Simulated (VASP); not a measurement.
A run of VASP 6.6.1:

File INCAR:

```
SYSTEM = N
ALGO     = Fast           ! electronic algorithm
EDIFF    = 1E-6           ! SCF threshold, eV
ENCUT    = 520            ! plane-wave cutoff, eV
ISIF     = 2              ! what is computed and relaxed
ISMEAR   = 1              ! smearing method
LASPH    = .True.         ! aspherical terms in the spheres
LCHARG   = .False.        ! write CHGCAR
LREAL    = .False.        ! projectors in reciprocal space
LWAVE    = .False.        ! write WAVECAR
NBANDS   = 12             ! bands
NELM     = 100            ! most SCF steps
PREC     = Accurate       ! precision mode
SIGMA    = 0.1            ! smearing width, eV
```

KPOINTS

```
k-points
0
Gamma
  7 7 4
  0 0 0
```

The input POSCAR:

```
N
1.0
    2.9553000000      0.0000000000      0.0000000000
   -1.4776500000      2.5593600000      0.0000000000
    0.0000000000      0.0000000000      5.0880000000
N
2
Direct
    0.3333333333      0.6666666667      0.2759000000
    0.6666666667      0.3333333333      0.7241000000
```

Potentials or basis: VASP PAW LDA potentials, release 64 (N).

Command:

```sh
$ cat potpaw_LDA.64/N/POTCAR > POTCAR
$ mpirun -np 1 vasp_std > vasp.out
```

Hardware: 1 thread of Intel(R) Xeon(R) Platinum 8488C (Sapphire Rapids) (shared host).

Problem. Estimate the wall time of this run.

Solution. Run time: 6 s on 1 thread of Intel(R) Xeon(R) Platinum 8488C (Sapphire Rapids), on a shared host, peak memory 0.13 GiB. Counts: scf iterations 13, k points 28.
